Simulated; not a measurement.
Runs of the program on MgSe. The structure is cubic, space group F-43m (No. 216). The conventional cell has a = 5.938 Å, b = 5.938 Å, c = 5.938 Å, α = 90.00°, β = 90.00°, γ = 90.00°. Se (site symmetry -43m) has 4 Mg at 2.57 Å as nearest neighbours. Mg (site symmetry -43m) has 4 Se at 2.57 Å as nearest neighbours. The cell comes from a database or a generator and needn't be the stable form of this composition.

```tsv
task	level	potentials or basis	k mesh	cutoff (eV)	basis error allowed	mesh quality	gap on the mesh (eV)	pressure (GPa)	V0 of scaled cells (Å³/atom)	B0 (GPa)
single point	PBE0	all-electron PAW datasets made for the crystal	4 × 4 × 4	250	-	coarse	(c)	0.4	-	-
equation of state	r2SCAN	all-electron LAPW, scalar-relativistic	8 × 8 × 8	-	0.001 eV/atom	not flagged	-	-	26.28	50
equation of state	PBEsol	all-electron LAPW, scalar-relativistic	8 × 8 × 8	-	0.001 eV/atom	not flagged	-	-	26.15	48
equation of state	LDA	all-electron LAPW, scalar-relativistic	8 × 8 × 8	-	0.001 eV/atom	not flagged	-	-	(b)	51
single point	HSE06	all-electron PAW datasets made for the crystal	4 × 4 × 4	250	-	coarse	3.65	(a)	-	-
```

Alike in all rows: no spin polarisation; cell as given; smearing fermi-dirac 0.05 eV.

Problem. Estimate the missing entries.

Solution. (a) 0.5; (b) 25.32; (c) 4.32.

Caveats: some runs use coarse meshes.

A k mesh can miss the band edges, and the runs leave out spin-orbit coupling on Se.

Runs at the PBE level aren't shown here.

Wall times with 2 atoms in the input: PBE0 single point, 23 s; HSE06 single point, 38 s; LDA equation of state, 70 s; PBEsol equation of state, 78 s; r2SCAN equation of state, 81 s. They ran on one thread of Intel Xeon at 2.7 GHz. This isn't a like-for-like benchmark. The hosts were shared, and the program was a development build.
